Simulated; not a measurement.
A (101) slab of TaRu (P4/mmm (No. 123)), 5 planes, outer planes TaRu (top) and TaRu (bottom), with 10 atoms (Ta5Ru5) in a surface cell of A = 13.727 Å², as cut from the bulk:

```
CELL_PARAMETERS angstrom
3.02346 0.00000 0.00000
0.00000 4.54033 0.00000
0.00000 0.00000 24.02237
ATOMIC_POSITIONS crystal
Ta 0.50000 0.94344 0.31221
Ru 0.00000 0.44344 0.31221
Ta 0.50000 0.38687 0.40610
Ru 0.00000 0.88687 0.40610
Ta 0.50000 0.83031 0.50000
Ru 0.00000 0.33031 0.50000
Ta 0.50000 0.27375 0.59390
Ru 0.00000 0.77375 0.59390
Ta 0.50000 0.71719 0.68779
Ru 0.00000 0.21719 0.68779
```

Method: DFT PBEsol, scalar-relativistic, plane waves, PAW. Settings: cutoff 420 eV, Γ-centred mesh 11×8×1 on the computed 10-atom cell, Gaussian smearing of 0.10 eV; no spin polarisation.

Against the same 10 atoms in the bulk, the slab as cut lies 4.532 eV higher and the relaxed slab 3.845 eV higher.

Question: Work out the surface energy before and after relaxation.

Answer: The slab has two faces, so γ = (E_slab − N·E_bulk)/(2A), the mean of both. As cut: 4.532/(2 × 13.727) = 0.1651 eV/Å², and 1 eV/Å² = 16.02 J/m², so γ = 2.64 J/m². Relaxed: 3.845/(2 × 13.727) = 0.1401 eV/Å² = 2.24 J/m². Relaxation recovers 15 % of the cost of cutting.

Question: What is the ideal work of this cut, per area?

Answer: Griffith's ideal work is 2γ: 5.29 J/m² if the new faces stay rigid, 4.49 J/m² if they relax. One thickness was run, 5 planes, so γ can still shift with it.

Wall times, where recorded: PBEsol cell relaxation (2 atoms), 78 s on one thread of Arm Neoverse N1; PBEsol single point (2 runs, 2 to 10 atoms), 31 s to 5.3 min each on one thread of Intel Xeon at 2.5 GHz (Skylake/Cascade Lake); PBEsol relaxation (10 atoms), 57 min on one thread of Intel Xeon at 2.5 GHz (Skylake/Cascade Lake). This isn't a like-for-like benchmark. The hosts were shared, so the times are rough. The program was a development build.
